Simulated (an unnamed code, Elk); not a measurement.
# Bands of BiSe

```
Bi Se
1.0
     0.00000    2.99500    2.99500
     2.99500    0.00000    2.99500
     2.99500    2.99500    0.00000
Bi Se
1 1
Direct
  0.00000 0.00000 0.00000
  0.50000 0.50000 0.50000
```

Atom numbers follow the list: Bi1, Se2.

The cell comes from COD entry 9008603, which wasn't checked; take it as a given geometry.

Spin–orbit coupling is left out, though it moves levels of the heavy atoms by tenths of an eV or more.

Level of theory: DFT, TB-mBJ exchange potential with LDA correlation, all-electron APW+lo, Dirac cores, scalar-relativistic bands (Elk 11.2.3 with local patches).

Settings: a Γ-centred 7×7×7 k mesh, Fermi–Dirac smearing of 0.0272 eV, R·Kmax = 8 on the mean sphere radius, lmax = 10, no spin polarisation; the energy settled, though the test on the potential was never met; the unnamed code's LAPW agrees with Elk's plain run of this crystal in finding no gap (where the two part, Elk's levels and gaps are left out).

Points in fractions of the reciprocal vectors of this cell: Γ (0, 0, 0), X (0.5, 0, 0.5), U (0.625, 0.25, 0.625), K (0.375, 0.375, 0.75), L (0.5, 0.5, 0.5), W (0.5, 0.25, 0.75). The path joins them by straight lines in the order Γ–X–U–K–Γ–L–W–X; legs that retrace an earlier one aren't tabulated. Energies are in eV from the Fermi level.

**Question.** Is there a gap?

**Answer.** none: with an odd electron count and no spin polarisation the bands can't all be full, a metal in this set-up (spin order or a larger cell could open a gap).

**Question.** List the levels between -14 and 8 eV at the symmetry points.

**Answer.** 
Γ: -8.75, -3.58 (×3), 2.70 (×3), 5.10 (×3), 7.25 (×2), 7.45, 7.76
X: -13.82, -10.50, -6.86, -5.07 (×2), 2.40, 3.93 (×2), 4.87
U: -13.70, -11.19, -6.45, -4.53, -4.28, 1.90, 2.10, 4.22, 4.40
K: -13.70, -11.19, -6.45, -4.53, -4.28, 1.90, 2.10, 4.22, 4.40
L: -11.85, -3.06 (×2), -1.84, -1.26, -0.51 (×2), 7.90
W: -13.63, -11.22, -6.09 (×2), -2.46, -0.17, 3.75 (×2), 6.19 (×2)

Run times: 3 timed runs behind this (inputs of 2 atoms; 1 unconverged or failed); wall time, each on one thread of Arm Neoverse V1 (where recorded). Of these: unnamed code, 32 s. Each time covers all that its run computed. Some hosts were shared with other jobs. The unnamed code was a development build.
